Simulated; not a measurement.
**CdO: strain and displacement**

```
Cd O
1.0
     0.00000    2.34815    2.34815
     2.34815    0.00000    2.34815
     2.34815    2.34815    0.00000
Cd O
1 1
Direct
  0.00000 0.00000 0.00000
  0.50000 0.50000 0.50000
```

Atoms are numbered in the order listed.

Conventional cell: a = 4.696 Å, b = 4.696 Å, c = 4.696 Å, α = 90.00°, β = 90.00°, γ = 90.00°. Cd (atom 1) has 6 O at 2.35 Å as nearest neighbours. Around O (atom 2) lie 6 Cd at 2.35 Å.

The geometry is COD entry 9006671, unchecked; take it as a test cell.

The calculation used an electronic-structure code, DFT, PBE, all-electron LAPW, scalar-relativistic.

Sampling and basis: a Γ-centred 11×11×11 k mesh, Fermi–Dirac smearing of 0.02 eV, basis error target 0.5 meV/atom, no spin polarisation.

The unchanged cell is at 6.34 GPa, so energy changes include a term −P ΔV where the volume moves.

In a metal, stresses and small energies carry noise from the k mesh.

x, y and z are the Cartesian axes of the cell as listed; fractional coordinates follow a strain, and an engineering shear is twice the off-diagonal strain component.

One change gave: energy change +3 meV/atom; stress change (xx, yy, zz, yz, xz, xy) -0.99, -0.99, 2.64, 0.00, 0.00, 0.00 GPa, compression positive. Which change was it?
A. z strained by -2 % at fixed volume
B. x and y strained by -4 %, z held
C. atom 1 (Cd) moved by (0.0000, 0.0000, 0.0300) Å

A. For x and y strained by -4 %, z held: energy change +93 meV/atom; stress change (xx, yy, zz, yz, xz, xy) 18.47, 18.47, 10.52, 0.00, 0.00, 0.00 GPa, compression positive. For atom 1 (Cd) moved by (0.0000, 0.0000, 0.0300) Å: energy change under 1 meV/atom; stress change (xx, yy, zz, yz, xz, xy) -0.01, -0.01, 0.18, 0.00, 0.00, 0.00 GPa, compression positive; change of the force on Cd1 (0.000, 0.000, -0.110) eV/Å.

What force constant does this one finite step give for Cd1 along its displacement (all its periodic images move with it)?

k = −ΔF·u/|u|² = 3.66 eV/Å², so the force pulls the atom back.

Timing: 4 timed runs behind this (inputs of 2 atoms) took 17 to 66 s of wall time each, on one thread of AMD EPYC 7R43 (Zen 3), where recorded. Launch command of the longest: `dft run input.yaml --threads 1 --pin off --max-ram 2048MiB --backend cpu --events-out ev --progress --plain --runs-dir out`. Some hosts were shared, so the times are rough. The program was a development build.
